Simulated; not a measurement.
Crystal: SiO2 (Cristobalite).

```
Si O
1.0
     4.98200    0.00000    0.00000
     0.00000    4.98200    0.00000
     0.00000    0.00000    6.96300
Si O
4 8
Cartesian
  3.9805 1.0015 5.2222
  3.4925 3.4925 3.4815
  1.0015 3.9805 1.7408
  1.4895 1.4895 0.0000
  0.5155 1.1951 5.7227
  1.2959 3.0065 0.5004
  4.4665 3.7869 2.2412
  3.6861 1.9755 3.9819
  3.0065 1.2959 6.4626
  3.7869 4.4665 4.7218
  1.9755 3.6861 2.9811
  1.1951 0.5155 1.2403
```

Base run:

- Program: an electronic-structure code
- Functional: RPBE
- Potentials or basis: built-in PAW
- Cutoff: 420 eV
- Density cutoff: 1680 eV
- k mesh: 6 × 6 × 4
- Occupations: fermi-dirac, width 0.05 eV
- Spin: no spin polarisation

Its results: band gap on the k mesh 5.97 eV, direct; pressure 9.1 GPa; largest force 0.545 eV/Å.

**Question.** The run is repeated on the same cell with these changes: functional from RPBE to BLYP. What comes out?

**Answer.** Band gap on the k mesh 5.78 eV, direct; pressure 7.5 GPa; largest force 0.407 eV/Å.

Caveats: the potentials were made for another functional, which shifts forces and pressure; the cell was measured hot, at 340 K; the PAW data sets come from PBE, with cores solved anew for the run's functional, which leaves a small shift of forces and pressure.

Not every run made on this cell is shown here.

Wall times with 12 atoms in the input: RPBE band structure, 22 s; BLYP band structure, 24 s. They ran on 4 threads of Arm Neoverse V2. Launch command: `dft run input.yaml --threads 4 --pin off --max-ram 11264MiB --backend cpu --events-out ev --progress --plain --runs-dir out`. This isn't a like-for-like benchmark. The hosts were shared, and the program was a development build.
